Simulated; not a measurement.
# ThTeO (database structure): how the settings move a single-point run

Aim: see which settings change the result for ThTeO (database structure), by how much, and at what cost.

Program: an electronic-structure code. Level of theory: reference: DFT PBEsol, plane waves, PAW, scalar-relativistic, no spin polarisation. These are calculated values, not measurements.

### Step 1. The system as given

It takes space group P4/nmm (No. 129, tetragonal). The conventional cell has a = 4.131 Å, b = 4.131 Å, c = 7.555 Å, α = 90.00°, β = 90.00°, γ = 90.00°. Th (site symmetry 4mm) is surrounded by 4 O at 2.44 Å and 5 Te at 3.27 to 3.50 Å. Around Te (site symmetry 4mm) lie 5 Th at 3.27 to 3.50 Å. Around O (site symmetry -4m2) lie 4 Th at 2.44 Å.

As a file:

```
Th Te O
1.0
     4.13149    0.00000    0.00000
     0.00000    4.13149    0.00000
     0.00000    0.00000    7.55484
Th Te O
2 2 2
Direct
  0.25000 0.25000 0.17116
  0.75000 0.75000 0.82884
  0.25000 0.25000 0.63421
  0.75000 0.75000 0.36579
  0.75000 0.25000 0.00000
  0.25000 0.75000 0.00000
```

### Step 2. The reference run

The input, input.yaml:

```yaml
crystal:
  lattice:
    - [4.131486, 0.0, 0.0]
    - [0.0, 4.131486, 0.0]
    - [0.0, 0.0, 7.554841]
  atoms:
    - { symbol: Th, position: [0.25, 0.25, 0.17116] }
    - { symbol: Th, position: [0.75, 0.75, 0.82884] }
    - { symbol: Te, position: [0.25, 0.25, 0.63421] }
    - { symbol: Te, position: [0.75, 0.75, 0.36579] }
    - { symbol: O, position: [0.75, 0.25, 0.0] }
    - { symbol: O, position: [0.25, 0.75, 0.0] }
  symmetry: { tolerance: 0.0003 }
kpoints:
  mp_grid: { grid: [4, 4, 3], shift: [0, 0, 0] }
magnetization:
  spin_polarized: false
scf:
  occupations: { method: fermi_dirac }
hamiltonian:
  pseudopotentials: { kind: paw }
  xc: pbesol
basis:
  ecutwfc: 420
output:
  forces: true
  stress: true
  eigenvalues: true
```

The run is started by

```bash
$ dft run input.yaml --threads 1 --pin off --max-ram 2560MiB --backend cpu --events-out ev --progress --plain --runs-dir out
```

The log of the run, shortened:

```text
Warning: RAYON_NUM_THREADS=1 ignored (pool sized by the plan → 1); use --threads N
[...]
Pseudopotentials: kind: paw
Pseudopotential: Th, paw, valence charge 12, recommended cutoff 420 eV (normal), Th.paw
Pseudopotential: Te, paw, valence charge 16, recommended cutoff 420 eV (normal), Te.paw
Pseudopotential: O, paw, valence charge 6, recommended cutoff 420 eV (normal), O.paw
Functional definition: PBEsol
[...]
Crystal: 6 atoms, lattice volume = 128.955 Å³
Basis set: ecut = 420 eV, 2489 PW (Γ), exchange–correlation on 60×60×108 points (8 copies of the dense FFT grid, shifted against one another)
Bands: 41, of which v1, the nominal top of the filled ones, is band 34 counted from 1 (33 counted from 0)
Symmetry: 16 space group operations
Space group: P4/nmm (ITA 129), of the structure as read, at distance tolerance 1.5e-3 Å
k-points: 12 of 48
[...]
SCF iter   1: F=—  HF=-41047.873909 eV  |F-HF|=—  |Δ(HF+E_count)|=         —  Δρ=1.18e-2  dr2=1.48e-1  ethr=1.77e-3  ⟨swp⟩=6.1  Hψ=1984  notcnv=0
[...]
SCF iter   8: F=-41047.848373 eV  HF=-41047.848373 eV  |F-HF|=1.20e-8  |Δ(HF+E_count)|=   2.61e-8  Δρ=2.24e-6  dr2=1.92e-8  ethr=1.47e-10  ⟨swp⟩=8.9  Hψ=2263  notcnv=0
[...]
SCF converged after 8 iterations
Free energy (F): -41047.848373 eV
[...]
E sigma→0 (E₀):  -41047.842217 eV
Entropy (-TS):   -0.012312 eV (-2.052 meV/atom)
Fermi energy:    13.845625 eV
[...]
--- Forces (eV/Å), atoms counted from 1 ---
  atom   1  Th     0.00000000     0.00000000    -0.46251709
  atom   2  Th     0.00000000     0.00000000     0.46251709
  atom   3  Te     0.00000000     0.00000000    -0.08005546
  atom   4  Te     0.00000000     0.00000000     0.08005546
  atom   5  O      0.00000000     0.00000000    -0.00000000
  atom   6  O      0.00000000     0.00000000     0.00000000
[...]
--- Stress (GPa, compression-positive) ---
       -2.985721       0.000000       0.000000
        0.000000      -2.985721       0.000000
        0.000000       0.000000      -2.730093
  P = ⅓ Tr σ = -2.9005 GPa (-29.005 kbar)
--- Band table (eV; the first three rows and the last of 12) ---
[...]
```

It took 5.3 s on 1 thread of Arm Neoverse V1, shared host; peak memory 0.4 GiB.

### Step 3. Variant: mixing.algorithm broyden, mixing.beta 0.1, mixing.ndim 8

Changes to input.yaml since step 2:

```diff
@@ -19,2 +19,3 @@
   occupations: { method: fermi_dirac }
+  mixing: { algorithm: broyden, beta: 0.1, ndim: 8 }
 hamiltonian:
```

The run is started by

```bash
$ dft run input.yaml --threads 1 --pin off --max-ram 2560MiB --backend cpu --events-out ev --progress --plain --runs-dir out
```

The log of the run, shortened:

```text
Warning: RAYON_NUM_THREADS=1 ignored (pool sized by the plan → 1); use --threads N
[...]
[... 5 set-up lines as earlier in the session ...]
[...]
Crystal: 6 atoms, lattice volume = 128.955 Å³
Basis set: ecut = 420 eV, 2489 PW (Γ), exchange–correlation on 60×60×108 points (8 copies of the dense FFT grid, shifted against one another)
Bands: 41, of which v1, the nominal top of the filled ones, is band 34 counted from 1 (33 counted from 0)
[... 2 set-up lines as earlier in the session ...]
k-points: 12 of 48
[...]
SCF converged after 13 iterations
Stability not checked: this state was not tested for a lower state beside it, because the mixer in use, unlike msr1, does not test its closes by its own steps (another_mixer; see scf.mixing.algorithm and scf.lower_state_search)
Free energy (F): -41047.848373 eV
[...]
E sigma→0 (E₀):  -41047.842218 eV
Entropy (-TS):   -0.012311 eV (-2.052 meV/atom)
Fermi energy:    13.845623 eV
[...]
--- Forces (eV/Å), atoms counted from 1 ---
  atom   1  Th     0.00000000     0.00000000    -0.46250915
  atom   2  Th     0.00000000     0.00000000     0.46250915
  atom   3  Te     0.00000000     0.00000000    -0.08004739
  atom   4  Te     0.00000000     0.00000000     0.08004739
  atom   5  O      0.00000000     0.00000000    -0.00000000
  atom   6  O      0.00000000     0.00000000     0.00000000
[...]
--- Stress (GPa, compression-positive) ---
       -2.985501       0.000000       0.000000
        0.000000      -2.985501       0.000000
        0.000000       0.000000      -2.729898
  P = ⅓ Tr σ = -2.9003 GPa (-29.003 kbar)
--- Band table (eV; the first three rows and the last of 12) ---
[...]
```

Run time: 7.4 s. Hardware: 1 thread of Arm Neoverse V1, shared host; peak memory 0.4 GiB.

The changed mixing doesn't alter the result here (within 0.5 meV/atom). Cost: 13 SCF cycles against 8, 7.4 s against 5.3 s.

### Step 4. Variant: eigensolver.kind davidson, basis.precision f64

Changes to input.yaml since step 2:

```diff
@@ -19,2 +19,3 @@
   occupations: { method: fermi_dirac }
+  eigensolver: { kind: davidson }
 hamiltonian:
@@ -24,2 +25,3 @@
   ecutwfc: 420
+  precision: f64
 output:
```

The run is started by

```bash
$ dft run input.yaml --threads 1 --pin off --max-ram 2560MiB --backend cpu --events-out ev --progress --plain --runs-dir out
```

The log of the run, shortened:

```text
Warning: RAYON_NUM_THREADS=1 ignored (pool sized by the plan → 1); use --threads N
[...]
[... 5 set-up lines as earlier in the session ...]
[...]
Crystal: 6 atoms, lattice volume = 128.955 Å³
Basis set: ecut = 420 eV, 2489 PW (Γ), exchange–correlation on 60×60×108 points (8 copies of the dense FFT grid, shifted against one another)
Bands: 41, of which v1, the nominal top of the filled ones, is band 34 counted from 1 (33 counted from 0)
[... 2 set-up lines as earlier in the session ...]
k-points: 12 of 48
[...]
SCF iter   9: F=-41047.848373 eV  HF=-41047.848373 eV  |F-HF|=3.21e-8  |Δ(HF+E_count)|=   5.09e-8  Δρ=2.51e-6  dr2=3.63e-8  ethr=4.99e-10  ⟨swp⟩=4.2  Hψ=1057  notcnv=0  defer=1
[...]
SCF converged after 9 iterations
Free energy (F): -41047.848373 eV
[...]
E sigma→0 (E₀):  -41047.842217 eV
Entropy (-TS):   -0.012312 eV (-2.052 meV/atom)
Fermi energy:    13.845629 eV
[...]
--- Forces (eV/Å), atoms counted from 1 ---
  atom   1  Th     0.00000000     0.00000000    -0.46256574
  atom   2  Th     0.00000000     0.00000000     0.46256574
  atom   3  Te     0.00000000     0.00000000    -0.08004345
  atom   4  Te     0.00000000     0.00000000     0.08004345
  atom   5  O      0.00000000     0.00000000    -0.00000000
  atom   6  O      0.00000000     0.00000000     0.00000000
[...]
--- Stress (GPa, compression-positive) ---
       -2.985713       0.000000       0.000000
        0.000000      -2.985713       0.000000
        0.000000       0.000000      -2.730138
  P = ⅓ Tr σ = -2.9005 GPa (-29.005 kbar)
--- Band table (eV; the first three rows and the last of 12) ---
[...]
```

Run time: 8.3 s. Hardware: 1 thread of Arm Neoverse V1, shared host; peak memory 0.4 GiB.

With the changed solver and arithmetic precision the energy agrees within 0.5 meV/atom. Cost: 9 SCF cycles against 8, 8.3 s against 5.3 s.

### Step 5. Changed: xc pbe

Changes to input.yaml since step 2:

```diff
@@ -21,3 +21,3 @@
   pseudopotentials: { kind: paw }
-  xc: pbesol
+  xc: pbe
 basis:
@@ -28 +28,5 @@
   eigenvalues: true
+  write_density: true
+  write_potential: true
+  elf: true
+  volumetric_format: npy
```

The run is started by

```bash
$ dft run input.yaml --threads 1 --pin off --max-ram 2560MiB --backend cpu --events-out ev --progress --plain --runs-dir out
```

The log of the run, shortened:

```text
Warning: RAYON_NUM_THREADS=1 ignored (pool sized by the plan → 1); use --threads N
[...]
[... 4 set-up lines as earlier in the session ...]
Functional definition: PBE
[...]
Crystal: 6 atoms, lattice volume = 128.955 Å³
Basis set: ecut = 420 eV, 2489 PW (Γ), exchange–correlation on 60×60×108 points (8 copies of the dense FFT grid, shifted against one another)
Bands: 41, of which v1, the nominal top of the filled ones, is band 34 counted from 1 (33 counted from 0)
[... 2 set-up lines as earlier in the session ...]
k-points: 12 of 48
[...]
SCF iter   8: F=-41572.809945 eV  HF=-41572.809945 eV  |F-HF|=8.42e-9  |Δ(HF+E_count)|=   2.28e-8  Δρ=2.20e-6  dr2=1.24e-8  ethr=1.47e-10  ⟨swp⟩=13.3  Hψ=3712  notcnv=0
[...]
SCF converged after 8 iterations
Free energy (F): -41572.809945 eV
[...]
E sigma→0 (E₀):  -41572.804405 eV
Entropy (-TS):   -0.011080 eV (-1.847 meV/atom)
Fermi energy:    14.007151 eV
[...]
--- Forces (eV/Å), atoms counted from 1 ---
  atom   1  Th     0.00000000     0.00000000    -0.24154183
  atom   2  Th     0.00000000     0.00000000     0.24154183
  atom   3  Te     0.00000000     0.00000000    -0.13218185
  atom   4  Te     0.00000000     0.00000000     0.13218185
  atom   5  O      0.00000000     0.00000000     0.00000000
  atom   6  O      0.00000000     0.00000000     0.00000000
[...]
--- Stress (GPa, compression-positive) ---
        1.517324       0.000000       0.000000
        0.000000       1.517324       0.000000
        0.000000       0.000000       1.591203
  P = ⅓ Tr σ = 1.5419 GPa (15.419 kbar)
--- Band table (eV; the first three rows and the last of 12) ---
[...]
```

It took 6.9 s on 1 thread of Arm Neoverse V1, shared host; peak memory 0.4 GiB.

Total energies don't compare across a change of functional; the pressure goes from -2.9 to 1.5 GPa, the gap on the mesh goes from 0.09 to 0.15 eV and the largest force goes from 0.46 to 0.24 eV/Å. At this fixed cell a higher pressure means that this functional prefers a larger volume than the reference.

### Step 6. Variant: preconditioner ldos

Changes to input.yaml since step 2:

```diff
@@ -19,2 +19,3 @@
   occupations: { method: fermi_dirac }
+  mixing: { preconditioner: ldos }
 hamiltonian:
```

The run is started by

```bash
$ dft run input.yaml --threads 1 --pin off --max-ram 2560MiB --backend cpu --events-out ev --progress --plain --runs-dir out
```

The log of the run, shortened:

```text
Warning: RAYON_NUM_THREADS=1 ignored (pool sized by the plan → 1); use --threads N
[...]
[... 5 set-up lines as earlier in the session ...]
[...]
Crystal: 6 atoms, lattice volume = 128.955 Å³
Basis set: ecut = 420 eV, 2489 PW (Γ), exchange–correlation on 60×60×108 points (8 copies of the dense FFT grid, shifted against one another)
Bands: 41, of which v1, the nominal top of the filled ones, is band 34 counted from 1 (33 counted from 0)
[... 2 set-up lines as earlier in the session ...]
k-points: 12 of 48
[...]
SCF iter   8: F=-41047.848373 eV  HF=-41047.848373 eV  |F-HF|=4.96e-9  |Δ(HF+E_count)|=   2.06e-8  Δρ=3.59e-6  dr2=5.70e-9  ethr=1.47e-10  ⟨swp⟩=8.8  Hψ=2177  notcnv=0
[...]
SCF converged after 8 iterations
Free energy (F): -41047.848373 eV
[...]
E sigma→0 (E₀):  -41047.842218 eV
Entropy (-TS):   -0.012311 eV (-2.052 meV/atom)
Fermi energy:    13.845624 eV
[...]
--- Forces (eV/Å), atoms counted from 1 ---
  atom   1  Th     0.00000000     0.00000000    -0.46245801
  atom   2  Th     0.00000000     0.00000000     0.46245801
  atom   3  Te     0.00000000     0.00000000    -0.08009751
  atom   4  Te     0.00000000     0.00000000     0.08009751
  atom   5  O      0.00000000     0.00000000     0.00000000
  atom   6  O      0.00000000     0.00000000     0.00000000
[...]
--- Stress (GPa, compression-positive) ---
       -2.985586       0.000000       0.000000
        0.000000      -2.985586       0.000000
        0.000000       0.000000      -2.729938
  P = ⅓ Tr σ = -2.9004 GPa (-29.004 kbar)
--- Band table (eV; the first three rows and the last of 12) ---
[...]
```

Wall time 5.7 s (1 thread of Arm Neoverse V1, shared host); peak memory 0.4 GiB.

Energy and cycle count are those of the reference, so the change (mixing) left the result and the number of cycles as they were.

### Step 7. All runs together

```tsv
run	ending	energy change	pressure (GPa)	gap (eV)	force (eV/Å)	cycles	time
reference	converged	0	-2.9	0.09	0.46	8	5.3 s
1: mixing.algorithm broyden, mixing.beta 0.1, mixing.ndim 8	converged	0.0 meV/atom	-2.9	0.09	0.46	13	7.4 s
2: eigensolver.kind davidson, basis.precision f64	converged	0.0 meV/atom	-2.9	0.09	0.46	9	8.3 s
3: xc pbe	converged	not comparable	1.5	0.15	0.24	8	6.9 s
4: preconditioner ldos	converged	0.0 meV/atom	-2.9	0.09	0.46	8	5.7 s
```

Times don't compare one to one where runs were asked for different outputs or read a saved state (see the inputs); cycles may leave out searches for a lower state.

Residual by cycle in the longest SCF loop of each run; runs are numbered as in the table. The quantity is the density residual dr2, in eV.

```tsv
cycle	reference	run 1	run 2	run 3	run 4
1	0.148	0.148	0.134	0.00927	0.148
2	0.00885	0.0942	0.00658	0.00318	0.848
3	0.00269	0.00583	0.00271	5.7e-4	0.00867
4	1.9e-4	0.00451	3.1e-4	2.3e-5	0.00174
5	1.9e-5	1.4e-4	1.1e-5	6.7e-6	5.6e-5
6	3.4e-6	1.4e-4	9.5e-6	1.4e-6	1.5e-6
8	1.9e-8	6.7e-5	3.4e-7	1.2e-8	5.7e-9
9	-	1.1e-5	3.6e-8	-	-
10	-	5.4e-6	-	-	-
11	-	2.9e-7	-	-	-
12	-	2.1e-7	-	-	-
13	-	3.2e-8	-	-	-
```

Of the converged runs whose energies compare with the reference's, none moves it noticeably. The pressure spans -2.9 to 1.5 GPa over the reference and the converged variants. The gap spans 0.09 to 0.15 eV over the reference and the converged variants. The gap of the reference lacks spin-orbit coupling, though the cell holds Te and Th.

Caveats on the reference run: its mesh is coarse for a cell with so small a gap or none.
